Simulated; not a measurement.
The system is Li2S.

```xyz
3
Lattice="0.0000 2.8445 2.8445 2.8445 0.0000 2.8445 2.8445 2.8445 0.0000" Properties=species:S:1:pos:R:3 pbc="T T T"
S     0.0000    0.0000    0.0000
Li    4.2668    4.2668    4.2668
Li    1.4223    1.4223    1.4223
```

```yaml
Program: an electronic-structure code
Task: single point
Functional: PBE
Potentials_or_basis: built-in PAW
Cutoff: "420 eV (not typed: the program's choice for these potentials)"
k_mesh: 8 × 8 × 8
Occupations: fermi-dirac, width 0.05 eV
Spin: no spin polarisation
```

On this cell: pressure 0.4 GPa; largest force zero by symmetry; band gap on the k mesh 3.39 eV, indirect (least direct gap 4.29 eV).

The same run follows on a disturbed copy (atoms moved at random, drawn with an rms of 0.05 Å):

```
S Li
1.0
     0.00000    2.84450    2.84450
     2.84450    0.00000    2.84450
     2.84450    2.84450    0.00000
S Li
1 2
Direct
  0.00031 0.99598 0.01572
  0.73735 0.74867 0.74925
  0.24848 0.25826 0.24479
```

Task: What changes?

Result: The energy moves by +5.0 meV/atom; pressure 0.5 GPa; largest force 0.282 eV/Å; band gap on the k mesh 3.34 eV, indirect (least direct gap 4.24 eV).

Forces in eV/Å, atoms in the order of the input:
```
S   -0.093 -0.266  0.012
Li   0.071  0.166  0.086
Li   0.021  0.100 -0.097
```

Stress tensor (GPa, compression positive):
```
 0.52 -0.13 -0.08
-0.13  0.44 -0.06
-0.08 -0.06  0.57
```

A k mesh can miss the band edges.

Run times: of two timed runs behind this (PBE single point; inputs of 3 atoms), the shorter took 1.3 s of wall time and the longer 8.9 s, on one thread of Intel Xeon at 2.3 GHz. Launch command: `dft run input.yaml --threads 1 --pin off --max-ram 3584MiB --backend cpu --events-out ev --progress --plain --runs-dir out`. The hosts were shared with other jobs. The program was a development build.
